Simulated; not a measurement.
The system is CdCu2GeSe4.

```
Cd Se Ge Cu
1.0
    -2.87410    2.87410    5.52665
     2.87410   -2.87410    5.52665
     2.87410    2.87410   -5.52665
Cd Se Ge Cu
1 4 1 2
Direct
  0.00000 0.00000 0.00000
  0.13680 0.59580 0.00000
  0.86320 0.86320 0.45900
  0.59580 0.13680 0.00000
  0.40420 0.40420 0.54100
  0.50000 0.50000 0.00000
  0.75000 0.25000 0.50000
  0.25000 0.75000 0.50000
```

```yaml
Program: an electronic-structure code
Task: relaxation of cell and atoms
Functional: PBEsol
Potentials_or_basis: built-in PAW
Cutoff: "420 eV (not typed: the program's choice for these potentials)"
k_mesh: 7 × 7 × 7
Occupations: fermi-dirac, width 0.05 eV
Spin: no spin polarisation
```

At the start: volume 22.83 Å³/atom.

Question: Where does the relaxation end?

Answer: It ends after 4 steps and the volume is 22.62 Å³/atom (-0.9 %); space group I-42m (No. 121, to 0.05 Å).

Step by step:
```
step  energy change (eV)  largest force (eV/Å)  volume (Å³)
   1              0.0000                0.4726       182.61
   2             -0.0406                0.1326       181.60
   3             -0.0445                0.0103       180.92
   4             -0.0441                0.0104       180.92
```

Final structure:
```cif
data_structure
_symmetry_space_group_name_H-M 'P 1'
_symmetry_Int_Tables_number 1
_cell_length_a 6.8416
_cell_length_b 6.8416
_cell_length_c 6.8416
_cell_angle_alpha 130.503
_cell_angle_beta 130.503
_cell_angle_gamma 72.604
_cell_volume 180.92
loop_
_atom_site_label
_atom_site_type_symbol
_atom_site_fract_x
_atom_site_fract_y
_atom_site_fract_z
_atom_site_occupancy
Cd1 Cd 0.00000 0.00000 0.00000 1
Se1 Se 0.13030 0.59559 0.00000 1
Se2 Se 0.86970 0.86970 0.46529 1
Se3 Se 0.59559 0.13030 0.00000 1
Se4 Se 0.40441 0.40441 0.53471 1
Ge1 Ge 0.50000 0.50000 0.00000 1
Cu1 Cu 0.75000 0.25000 0.50000 1
Cu2 Cu 0.25000 0.75000 0.50000 1
```

Caveat: the plane-wave basis is chosen anew once the cell has moved, so the energies of steps on either side of that aren't comparable; the run has no spin polarisation; the PAW data sets come from PBE, with cores solved anew for the run's functional, which leaves a small shift of forces and pressure.

Cost: the PBEsol cell relaxation behind this (8 atoms in its input) took 65 s of wall time on 4 threads of Arm Neoverse V2, with a peak memory of 0.98 GiB. Launch command: `dft run input.yaml --threads 4 --pin off --max-ram 11264MiB --backend cpu --events-out ev --progress --plain --runs-dir out`. The host was shared with other jobs. The program was a development build.
